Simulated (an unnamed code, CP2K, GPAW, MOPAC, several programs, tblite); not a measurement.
# CdSiP2 from cheap methods to r2SCAN, part 2 of 2

CdSiP2 is computed with 10 methods, up to r2SCAN.

Several programs; a static lattice, no spin polarisation. Earlier steps stand in the parts before.

## 5. PBE/DZVP (small basis, CP2K 2026.2)

A small atomic basis brings errors of its own in gap and pressure, and the grid adds noise to the pressure.

run.inp

```
&GLOBAL
 PROJECT run
 RUN_TYPE ENERGY_FORCE
 PRINT_LEVEL LOW
&END GLOBAL
&FORCE_EVAL
 METHOD QS
 STRESS_TENSOR ANALYTICAL
 &DFT
  BASIS_SET_FILE_NAME BASIS_MOLOPT
  POTENTIAL_FILE_NAME GTH_POTENTIALS
  &QS
   EXTRAPOLATION USE_GUESS
  &END QS
  &MGRID
   CUTOFF 350
   REL_CUTOFF 50
  &END MGRID
  &XC
   &XC_FUNCTIONAL PBE
   &END XC_FUNCTIONAL
  &END XC
  &KPOINTS
   SCHEME MONKHORST-PACK 5 5 5
   SYMMETRY F
   FULL_GRID F
  &END KPOINTS
  &SCF
   ADDED_MOS 14
   EPS_SCF 1e-6
   MAX_SCF 80
   &DIAGONALIZATION
   &END DIAGONALIZATION
   &MIXING
    METHOD BROYDEN_MIXING
    ALPHA 0.3
   &END MIXING
   &SMEAR
    METHOD FERMI_DIRAC
    ELECTRONIC_TEMPERATURE [K] 232
   &END SMEAR
   &PRINT
    &ITERATION_INFO
    &END ITERATION_INFO
   &END PRINT
  &END SCF
  &PRINT
   &BAND_STRUCTURE
    FILE_NAME bands.bs
    ADDED_MOS 6
    &KPOINT_SET
     UNITS B_VECTOR
     SPECIAL_POINT 0.00000000 0.00000000 0.00000000
     NPOINTS 0
    &END KPOINT_SET
    &KPOINT_SET
     UNITS B_VECTOR
     SPECIAL_POINT 0.00000000 0.00000000 0.50000000
     NPOINTS 0
    &END KPOINT_SET
    &KPOINT_SET
     UNITS B_VECTOR
     SPECIAL_POINT 0.25000000 0.25000000 0.25000000
     NPOINTS 0
    &END KPOINT_SET
    &KPOINT_SET
     UNITS B_VECTOR
     SPECIAL_POINT 0.00000000 0.50000000 0.00000000
     NPOINTS 0
    &END KPOINT_SET
    &KPOINT_SET
     UNITS B_VECTOR
     SPECIAL_POINT 0.50000000 0.50000000 -0.50000000
     NPOINTS 0
    &END KPOINT_SET
    &KPOINT_SET
     UNITS B_VECTOR
     SPECIAL_POINT 0.32373378 0.67626622 -0.32373378
     NPOINTS 0
    &END KPOINT_SET
    &KPOINT_SET
     UNITS B_VECTOR
     SPECIAL_POINT -0.32373378 0.32373378 0.32373378
     NPOINTS 0
    &END KPOINT_SET
    &KPOINT_SET
     UNITS B_VECTOR
     SPECIAL_POINT -0.14746756 0.14746756 0.50000000
     NPOINTS 0
    &END KPOINT_SET
    &KPOINT_SET
     UNITS B_VECTOR
     SPECIAL_POINT 0.50000000 0.50000000 -0.14746756
     NPOINTS 0
    &END KPOINT_SET
    &KPOINT_SET
     UNITS B_VECTOR
     SPECIAL_POINT 0.25000000 0.00000000 0.00000000
     NPOINTS 0
    &END KPOINT_SET
    &KPOINT_SET
     UNITS B_VECTOR
     SPECIAL_POINT 0.00000000 0.25000000 0.00000000
     NPOINTS 0
    &END KPOINT_SET
    &KPOINT_SET
     UNITS B_VECTOR
     SPECIAL_POINT 0.00000000 0.00000000 0.25000000
     NPOINTS 0
    &END KPOINT_SET
    &KPOINT_SET
     UNITS B_VECTOR
     SPECIAL_POINT 0.25000000 0.25000000 0.00000000
     NPOINTS 0
    &END KPOINT_SET
    &KPOINT_SET
     UNITS B_VECTOR
     SPECIAL_POINT 0.25000000 0.00000000 0.25000000
     NPOINTS 0
    &END KPOINT_SET
    &KPOINT_SET
     UNITS B_VECTOR
     SPECIAL_POINT 0.00000000 0.25000000 0.25000000
     NPOINTS 0
    &END KPOINT_SET
   &END BAND_STRUCTURE
  &END PRINT
 &END DFT
 &SUBSYS
  &CELL
   A 6.60971864 0.00000000 0.00000000
   B 1.70507153 6.38600905 0.00000000
   C -4.15739508 -3.19300452 4.02606119
  &END CELL
  &COORD
   SCALED
   Cd 0.75000000 0.25000000 0.50000000
   Cd -0.00000000 -0.00000000 -0.00000000
   Si 0.50000000 0.50000000 -0.00000000
   Si 0.25000000 0.75000000 0.50000000
   P 0.87500000 0.82884099 0.45384099
   P 0.17115901 0.62500000 0.04615901
   P 0.37500000 0.42115901 0.54615901
   P 0.57884099 0.12500000 0.95384099
  &END COORD
  &KIND Cd
   BASIS_SET DZVP-MOLOPT-SR-GTH
   POTENTIAL GTH-PBE
  &END KIND
  &KIND Si
   BASIS_SET DZVP-MOLOPT-SR-GTH
   POTENTIAL GTH-PBE
  &END KIND
  &KIND P
   BASIS_SET DZVP-MOLOPT-SR-GTH
   POTENTIAL GTH-PBE
  &END KIND
 &END SUBSYS
 &PRINT
  &STRESS_TENSOR
  &END STRESS_TENSOR
  &FORCES
  &END FORCES
 &END PRINT
&END FORCE_EVAL
```

Run with:

```console
cp2k.psmp -i run.inp
```

Standard output, cut to the lines that bear on the results:

```text
[...]
 CP2K| version string:                                       CP2K version 2026.2
[...]
                             - Atoms:                                          8
[...]
                             - Spherical basis functions:                    128
[...]
 Number of electrons:                                                         52
[...]
  *** SCF run converged in    12 steps ***
[...]
  Overlap energy of the core charge distribution:               0.00000000052677
  Self energy of the core charge distribution:               -233.83451576892631
  Core Hamiltonian energy:                                     66.70816368838595
  Hartree energy:                                              63.17112222746893
  Exchange-correlation energy:                                -22.47537382535864
  Electronic entropic energy:                                  -0.00000000000001
  Fermi energy:                                                 0.21489707867715
  Total energy:                                              -126.43060367790332
  Total energy (extrapolated to T->0):                       -126.43060367790332
[...]
 ENERGY| Total FORCE_EVAL ( QS ) energy [hartree]           -126.430602797409520
[...]
```

Gap 1.39 eV; pressure 2.1 GPa.

Further single points at scaled volumes (the reference cell, shape and fractional coordinates held; logs not shown):

```
volume (Å³/atom)  energy (meV/atom, from the lowest)
           18.69                               132.8
           19.97                                38.6
           21.24                                 0.0
           22.52                                 1.6
           23.79                                32.4
```

A third-order Birch-Murnaghan fit gives V₀ = 21.80 Å³ an atom and B₀ = 74 GPa, with shape and fractional coordinates held.

## 6. coarse PBE (low cutoff and mesh, the unnamed code)

input.yaml

```yaml
crystal:
  lattice:
    - [-2.8468551695, 2.8468551695, 5.2420617856]
    - [2.8468551695, -2.8468551695, 5.2420617856]
    - [2.8468551695, 2.8468551695, -5.2420617856]
  atoms:
    - { symbol: Cd, position: [0.75, 0.25, 0.5] }
    - { symbol: Cd, position: [0.0, 0.0, 0.0] }
    - { symbol: Si, position: [0.5, 0.5, 0.0] }
    - { symbol: Si, position: [0.25, 0.75, 0.5] }
    - { symbol: P, position: [0.875, 0.8288409876, 0.4538409876] }
    - { symbol: P, position: [0.1711590124, 0.625, 0.0461590124] }
    - { symbol: P, position: [0.375, 0.4211590124, 0.5461590124] }
    - { symbol: P, position: [0.5788409876, 0.125, 0.9538409876] }
kpoints:
  mp_grid: { grid: [2, 2, 2] }
  band_path:
    path:
      - [0.0, 0.0, 0.0]
      - [0.0, 0.0, 0.5]
      - [0.25, 0.25, 0.25]
      - [0.0, 0.5, 0.0]
      - [0.5, 0.5, -0.5]
      - [0.3237337776, 0.6762662224, -0.3237337776]
      - [-0.3237337776, 0.3237337776, 0.3237337776]
      - [-0.1474675552, 0.1474675552, 0.5]
      - [0.5, 0.5, -0.1474675552]
    npoints: 1
hamiltonian:
  xc: pbe
scf:
  occupations: { method: fermi_dirac, width: 0.02 }
  n_extra_bands: 6
output:
  forces: true
  stress: true
  eigenvalues: true
basis:
  ecutwfc: 260
```

Run with:

```console
dft run input.yaml --threads 2 --pin off --max-ram 3686MiB --backend cpu --events-out ev --progress --plain --runs-dir out
```

Standard output:

```text
Warning: basis.ecutwfc = 260 eV is below the records' recommended 420 eV, and the density's cutoff is lower with it unless basis.ecutrho_ratio is high enough to keep the records' density cutoff: compare with a run at a higher cutoff
Warning: RAYON_NUM_THREADS=2 ignored (pool sized by the plan → 2); use --threads N
scf.n_extra_bands = 6 over 34 filled bands (N_el = 68.0): the run solves 40 bands
Engine: dft, aarch64-unknown-linux-gnu
Pseudopotentials: kind: paw
Pseudopotential: Cd, paw, valence charge 20, recommended cutoff 420 eV (normal), Cd.paw
Pseudopotential: Si, paw, valence charge 4, recommended cutoff 420 eV (normal), Si.paw
Pseudopotential: P, paw, valence charge 5, recommended cutoff 420 eV (normal), P.paw
Functional definition: PBE
  parameter kappa = 0.804
  parameter beta = 0.06672455060314922
  exchange = pbe_x(kappa = kappa, mu = beta*pi^2/3)
  correlation = pbe_c(beta = beta)
Crystal: 8 atoms, lattice volume = 169.939 Å³
Basis set: ecut = 260 eV, 1653 PW (Γ), exchange–correlation on 72×72×72 points (8 copies of the dense FFT grid, shifted against one another)
Bands: 40, of which v1, the nominal top of the filled ones, is band 34 counted from 1 (33 counted from 0)
Symmetry: 8 space group operations
Space group: I-42d (ITA 122), of the structure as read, at distance tolerance 5.5e-5 Å
k-points: 4 of 8
Non-local potential: Cd, projectors of the file, l = 0: 3, l = 1: 2, l = 2: 2, l = 3: 1
Non-local potential: Si, projectors of the file, l = 0: 2, l = 1: 2, l = 2: 2
Non-local potential: P, projectors of the file, l = 0: 2, l = 1: 2, l = 2: 2
PAW form: soft (Blöchl's): semilocal exchange-correlation on the pseudo side does not see the compensation charge
PAW one-centre angular grid: Cd, 590 points (default); XC on 64 Gauss nodes
PAW one-centre angular grid: Si, 110 points (default); XC on 64 Gauss nodes
PAW one-centre angular grid: P, 110 points (default); XC on 64 Gauss nodes
Initial density: superposition of atomic densities (neutral atoms: chi_scale 0, normalization atom), corrected by the library's trained network
Initial wavefunctions: pseudopotential atomic-orbital guess
Functional: x = pbe(κ = 0.804, μ = 0.2195149727645171), c = pbe(β = 0.06672455060314922)
SCF iter   1: F=—  HF=-20802.358401 eV  |F-HF|=—  |Δ(HF+E_count)|=         —  Δρ=1.37e-2  dr2=1.15e-1  ethr=1.77e-3  ⟨swp⟩=8.5  Hψ=761  notcnv=0
preconditioner: auto → Resta (q_TF=auto, 2.342 Å⁻¹)  ε∞=5.9  [insulator: Δε(μ)=1.375 eV  Ē_g=9.271 eV  σ=0.020 eV  W_gap=1.00  n_scr=34 (ndim 8)  ℏωp=20.5 eV  f_vac=0.000  D(μ)=0.00/eV (n_scr^D=0)  ε∞_Penn≈5.9]
SCF iter   2: F=—  HF=-20802.304314 eV  |F-HF|=—  |Δ(HF+E_count)|=   5.41e-2  Δρ=4.06e-3  dr2=8.08e-3  ethr=1.69e-4  ⟨swp⟩=2.0  Hψ=346  notcnv=0  defer=6
SCF iter   3: F=—  HF=-20802.307000 eV  |F-HF|=—  |Δ(HF+E_count)|=   2.69e-3  Δρ=1.69e-3  dr2=2.13e-3  ethr=1.19e-5  ⟨swp⟩=2.0  Hψ=251  notcnv=0  defer=6
SCF iter   4: F=—  HF=-20802.307554 eV  |F-HF|=—  |Δ(HF+E_count)|=   5.54e-4  Δρ=1.51e-4  dr2=2.25e-5  ethr=3.13e-6  ⟨swp⟩=2.0  Hψ=228  notcnv=0  defer=6
SCF iter   5: F=—  HF=-20802.307546 eV  |F-HF|=—  |Δ(HF+E_count)|=   8.03e-6  Δρ=2.22e-5  dr2=1.01e-6  ethr=3.31e-8  ⟨swp⟩=2.0  Hψ=254  notcnv=0  defer=6
SCF iter   6: F=-20802.307547 eV  HF=-20802.307547 eV  |F-HF|=5.53e-8  |Δ(HF+E_count)|=   3.69e-7  Δρ=6.55e-6  dr2=8.44e-8  ethr=1.47e-10  ⟨swp⟩=9.8  Hψ=730  notcnv=0
SCF 1 converged in 6 iterations: F = -20802.307547 eV  dr2 = 8.44e-8
NSCF: frozen V_eff on 9 k-points
SCF converged after 6 iterations
Free energy (F): -20802.307547 eV
Harris-Foulkes:  -20802.307547 eV  (|F-HF|=5.53e-8)
Internal energy: -20802.307547 eV  (E = F + TS)
E sigma→0 (E₀):  -20802.307547 eV
Fermi energy:    8.239682 eV
--- Per-component energies (eV) ---
  E_band       = -980.820820
  E_kinetic    = 1390.256861
  E_local      = -8912.234013  (includes V_loc(G=0)·N_el)
  E_nonlocal   = 238.268508
  E_hartree    = 4101.308150
  E_xc         = -714.758611
  E_vxc        = -786.255838  (∫ρ·V_xc dr)
  E_paw        = -11465.577048  (= ΣΔE_a)
  E_vpaw       = -1113.456724  (= ΣTr[D̂ρ^β])
  E_aug_tail   = 0.000181  (compensation charges beyond the density's cutoff)
  E_ewald      = -5439.571573
  E_smearing   = -0.000000  (= −TS)
  E_closure    = -0.000000  (closes the sum)
  Σ components = -20802.307547   (vs F -20802.307547, Δ=0.00e0)
--- Forces (eV/Å), atoms counted from 1 ---
  atom   1  Cd    -0.00000000    -0.00000000    -0.00000000
  atom   2  Cd     0.00000000    -0.00000000     0.00000000
  atom   3  Si    -0.00000000     0.00000000     0.00000000
  atom   4  Si     0.00000000    -0.00000000     0.00000000
  atom   5  P      0.04644279    -0.00000000     0.00000000
  atom   6  P      0.00000000    -0.04644279    -0.00000000
  atom   7  P     -0.04644279    -0.00000000     0.00000000
  atom   8  P      0.00000000     0.04644279    -0.00000000
  max |Σ_I F_I| component: 4.86e-17 eV/Å
--- Stress (GPa, compression-positive) ---
        1.736557       0.000000       0.000000
       -0.000000       1.736557      -0.000000
        0.000000       0.000000       1.633180
  P = ⅓ Tr σ = 1.7021 GPa (17.021 kbar)
--- Band table (eV) ---
[... 4 lines left out ...]
```

It took 1.9 s on 2 threads of Arm Neoverse V1, shared host; peak memory 0.33 GiB.

Gap 1.38 eV; pressure 1.7 GPa.

Further single points at scaled volumes (the reference cell, shape and fractional coordinates held; logs not shown):

```
volume (Å³/atom)  energy (meV/atom, from the lowest)
           19.54                                66.1
           20.39                                48.6
           21.24                                 0.0
           22.09                                14.2
           22.94                                23.4
           23.79                                52.9
```

No fit is made from these points.

## 7. PBE (plane waves, the unnamed code)

input.yaml: that of step 6 with these lines changed.

```diff
@@ -15,3 +15,3 @@
 kpoints:
-  mp_grid: { grid: [2, 2, 2] }
+  mp_grid: { grid: [6, 6, 6] }
   band_path:
@@ -31,3 +31,3 @@
 scf:
-  occupations: { method: fermi_dirac, width: 0.02 }
+  occupations: { method: fixed }
   n_extra_bands: 6
@@ -37,3 +37 @@
   eigenvalues: true
-basis:
-  ecutwfc: 260
```

Run with:

```console
dft run input.yaml --threads 2 --pin off --max-ram 3686MiB --backend cpu --events-out ev --progress --plain --runs-dir out
```

Standard output, cut to the lines that bear on the results:

```text
Warning: RAYON_NUM_THREADS=2 ignored (pool sized by the plan → 2); use --threads N
scf.n_extra_bands = 6 over 34 filled bands (N_el = 68.0): the run solves 40 bands
[...]
Pseudopotentials: kind: paw
Pseudopotential: Cd, paw, valence charge 20, recommended cutoff 420 eV (normal), Cd.paw
Pseudopotential: Si, paw, valence charge 4, recommended cutoff 420 eV (normal), Si.paw
Pseudopotential: P, paw, valence charge 5, recommended cutoff 420 eV (normal), P.paw
[...]
  atom   5  P      0.06426586    -0.00000000     0.00000000
  atom   6  P     -0.00000000    -0.06426586     0.00000000
  atom   7  P     -0.06426586     0.00000000     0.00000000
  atom   8  P      0.00000000     0.06426586     0.00000000
[...]
--- Stress (GPa, compression-positive) ---
        1.551033       0.000000       0.000000
        0.000000       1.551033       0.000000
       -0.000000      -0.000000       1.625670
  P = ⅓ Tr σ = 1.5759 GPa (15.759 kbar)
--- Band table (eV; the first three rows and the last of 30) ---
[...]
```

Run time: 14 s. Hardware: 2 threads of Arm Neoverse V1, shared host; peak memory 0.47 GiB.

Gap 1.37 eV; pressure 1.6 GPa.

An earlier relaxation at this level, not shown, gives 21.67 Å³ an atom.

Further single points at scaled volumes (its own cell, shape and fractional coordinates held; logs not shown):

```
volume (Å³/atom)  energy (meV/atom, from the lowest)
           20.37                                20.6
           21.02                                 4.9
           21.67                                 0.0
           22.32                                 4.4
           22.97                                16.5
```

A third-order Birch-Murnaghan fit gives V₀ = 21.67 Å³ an atom and B₀ = 75 GPa, with shape and fractional coordinates held.

## 8. r2SCAN (plane waves, the unnamed code)

input.yaml: that of step 7 with these lines changed.

```diff
@@ -29,3 +29,3 @@
 hamiltonian:
-  xc: pbe
+  xc: r2scan
 scf:
```

Run with:

```console
dft run input.yaml --threads 2 --pin off --max-ram 3686MiB --backend cpu --events-out ev --progress --plain --runs-dir out
```

Standard output, cut to the lines that bear on the results:

```text
Warning: RAYON_NUM_THREADS=2 ignored (pool sized by the plan → 2); use --threads N
scf.n_extra_bands = 6 over 34 filled bands (N_el = 68.0): the run solves 40 bands
[...]
Pseudopotentials: kind: paw
Pseudopotential: Cd, paw, valence charge 20, recommended cutoff 500 eV (meta_gga), Cd.paw
Pseudopotential: Si, paw, valence charge 4, recommended cutoff 500 eV (meta_gga), Si.paw
Pseudopotential: P, paw, valence charge 5, recommended cutoff 500 eV (meta_gga), P.paw
[...]
  atom   5  P     -0.00058343    -0.00000000     0.00000000
  atom   6  P      0.00000000     0.00058343     0.00000000
  atom   7  P      0.00058343    -0.00000000     0.00000000
  atom   8  P      0.00000000    -0.00058343     0.00000000
[...]
--- Stress (GPa, compression-positive) ---
        0.006153       0.000000       0.000000
       -0.000000       0.006153      -0.000000
        0.000000       0.000000      -0.011585
  P = ⅓ Tr σ = 0.0002 GPa (0.002 kbar)
--- Band table (eV; the first three rows and the last of 30) ---
[...]
```

Run time: 28 s. Hardware: 2 threads of Arm Neoverse V1, shared host; peak memory 0.92 GiB.

Gap 1.61 eV; pressure 0.0 GPa.

An earlier relaxation at this level, not shown, gives 21.24 Å³ an atom.

Further single points at scaled volumes (its own cell, shape and fractional coordinates held; logs not shown):

```
volume (Å³/atom)  energy (meV/atom, from the lowest)
           19.97                                22.5
           20.61                                 5.3
           21.24                                 0.0
           21.88                                 4.8
           22.52                                18.1
```

A third-order Birch-Murnaghan fit gives V₀ = 21.24 Å³ an atom and B₀ = 84 GPa, with shape and fractional coordinates held.

## 9. All methods side by side

Run the same way but not shown above: GFN2-xTB (tblite), PBE/SZV, GLLB-SC.

Gap and time are those of the single point on the reference cell; the volume comes from each method's relaxation, or else from its energy curve; the modulus is at fixed shape. Times are rough (shared host). GLLB-SC's gap includes its derivative discontinuity.

```
           method                 kind  gap (eV)  volume (Å³/atom)  B₀ (GPa)  atoms computed  CPU time
              PM6       semi-empirical         –                 –         –              64         –
              PM7       semi-empirical         –                 –         –              64         –
GFN1-xTB (tblite)        tight binding      2.40             22.16        76              64         –
GFN2-xTB (tblite)        tight binding      2.35             22.25        61              64         –
         PBE/DZVP          small basis      1.39             21.80        74               8         –
          PBE/SZV          small basis      1.98                 –         –               8         –
       coarse PBE  low cutoff and mesh      1.38                 –         –               8     3.5 s
          GLLB-SC      model potential      2.36                 –         –               8         –
              PBE          plane waves      1.37             21.67        75               8      28 s
           r2SCAN          plane waves      1.61             21.24        84               8      56 s
```

## 10. What came out

This closing draws on all 2 parts.

| quantity | value |
| --- | --- |
| r2SCAN | gap 1.61 eV, 21.24 Å³/atom, B₀ 84 GPa |
| gap: nearest and farthest of the other methods | PBE/DZVP, coarse PBE (about 0.21 eV off); GFN1-xTB (tblite) (+0.79 eV) |
| volume: nearest and farthest of the other methods | PBE/DZVP (+2.6 %), GFN2-xTB (tblite) (+4.7 %) |
| bulk modulus: nearest and farthest of the other methods | GFN1-xTB (tblite) (-9 %), GFN2-xTB (tblite) (-28 %) |

In words: For the gap (full PBE left aside), PBE/DZVP, coarse PBE tie for nearest to r2SCAN; GFN1-xTB (tblite) is farthest. Among the 3 methods compared for the volume (full PBE left aside), PBE/DZVP is nearest to r2SCAN and GFN2-xTB (tblite) farthest. Among the 3 methods compared for the bulk modulus (full PBE left aside), GFN1-xTB (tblite) is nearest to r2SCAN and GFN2-xTB (tblite) farthest. A minimal basis or a coarse cutoff and mesh shifts results by its own error, so closeness to r2SCAN can be chance. Cluster runs see only the k-points that fold onto the zone centre, so their gaps can miss the band edges. GLLB-SC is compared with its derivative discontinuity added. PM7, PM6 ended in an unphysical state and are left out of the comparison. No volume is given for PBE/SZV, coarse PBE, which can hide a larger miss. r2SCAN is a yardstick, not the truth: it usually gives gaps below the measured ones. Measured gap of CdSiP2: 2.15 eV (quoted in “Uncovering a Vital Band Gap Mechanism of Pnictides”, 2022, pmc:9109059). This calculation gives 1.61 eV (-0.54 eV). That value is r2SCAN's. Of all methods here PBE/SZV lies nearest to the measured gap (1.98 eV), which may be luck in a method this rough.
